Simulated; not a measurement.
**The polar optical mode of GaAs, worked through**

These are results of DFT PBEsol, scalar-relativistic, plane waves, PAW, not measurements. Settings: 420 eV plane-wave cutoff, Γ-centred 12×12×12 mesh, fixed occupations. No spin polarisation. Phonons by linear response, acoustic sum rule imposed.

Equilibrium structure at this level:
```cif
data_structure
_symmetry_space_group_name_H-M 'P 1'
_symmetry_Int_Tables_number 1
_cell_length_a 4.0016
_cell_length_b 4.0016
_cell_length_c 4.0016
_cell_angle_alpha 60.000
_cell_angle_beta 60.000
_cell_angle_gamma 60.000
_cell_volume 45.31
loop_
_atom_site_label
_atom_site_type_symbol
_atom_site_fract_x
_atom_site_fract_y
_atom_site_fract_z
_atom_site_occupancy
Ga1 Ga 0.00000 0.00000 0.00000 1
As1 As 0.25000 0.25000 0.25000 1
```

The run warned that the force constants aren't converged on this k mesh, so the frequencies and all that is formed from them are rough.

Linear response gives ν_TO = 262.5 cm⁻¹, Born charges ±2.116 e (positive on Ga) and ε∞ = 14.269. The primitive cell holds 45.309 Å³, and the masses are 69.723 and 74.922 amu.

Problem. Find ν_LO and the static dielectric constant.

Solution. The long-wave field adds a restoring force: ω_LO² − ω_TO² = Z*²e²/(ε_vac ε∞ μV). In these units ν_LO² − ν_TO² = 4.92064×10⁷ Z*²/(μ V ε∞) cm⁻², with μ = m₁m₂/(m₁ + m₂) = 36.114 amu: 9439 cm⁻². So ν_LO = √(262.5² + 9439) = 279.9 cm⁻¹, and the run gives 279.9. Lyddane–Sachs–Teller then gives ε0 = ε∞ (ν_LO/ν_TO)² = 16.22, against 16.22 in the run (it forms both from the same three quantities, so the match checks the arithmetic only). Between ν_TO and ν_LO the dielectric function is negative and an undamped crystal reflects fully: a reststrahlen band from 35.7 to 38.1 μm.

Problem. What do the Clausius–Mossotti polarisability and the Szigeti charge come to?

Solution. With the Lorentz local field, α = (3V/4π)(ε∞ − 1)/(ε∞ + 2) = 8.82 Å³ for the pair, and e_S = 3Z*/(ε∞ + 2) = 0.39 e. The Born charge includes the electrons' response to the dipole's own local field, and e_S takes that enhancement out. The Lorentz field assumes point-like polarisable ions, a poor picture once ε∞ is this large, since the electron clouds then overlap or are shared, so both numbers are formal here.

Problem. How strongly does a slow electron couple to the LO mode?

Solution. For one isotropic parabolic band, Fröhlich's constant is α_F = (1/ε∞ − 1/ε0) √(m* Ry/ħω_LO), with Ry = 13.606 eV, ħω_LO = 34.7 meV and m* in free-electron masses: α_F = 0.0084 × 19.80 × √m* = 0.17 √m*. The band mass isn't part of this run; for m* = 0.1, 0.3 and 1 it gives 0.05, 0.09, 0.17. In weak coupling the polaron lies α_F ħω_LO below the band edge (3 meV at m* = 0.3) with a mass m*(1 + α_F/6); past α_F of about 5 or 6 that expansion fails. A semilocal functional's ε∞ tends to be too large, which taken alone lowers α_F.

GaAs comes out as a weakly polar crystal whose dielectric response is mostly electronic: the lattice raises the constant only from 14.269 to roughly 16.22. The Born charge of 2.116 e isn't a static ionic charge. In a largely covalent sp³ network, much of it comes from bond charge shifting as the sublattices move. The same polarisable valence electrons screen the long-range field, so a sizeable dynamical charge yields only a modest LO–TO splitting.

The computed ε∞ lies well above the measured value, probably mainly because the semilocal gap is too small and the interband transitions come too cheaply. This overscreening also narrows the splitting, which is smaller here than in experiment, though the rough frequencies preclude a finer comparison.

Weak Fröhlich coupling is plausible for conduction electrons, since the Γ-valley mass of GaAs is below the lightest one tried. The estimate doesn't carry over directly to holes, whose degenerate, warped bands violate the single-parabolic-band assumption.

Cost: a run of the PBEsol phonon calculation behind this needed 25 min (wall time) on one thread of Arm Neoverse V1, with a peak memory of 2.1 GiB. Command: `dft run input.yaml --threads 1 --pin off --max-ram 4096MiB --backend cpu --events-out ev --progress --plain --runs-dir out`. The host was shared with other jobs. The program was a development build.
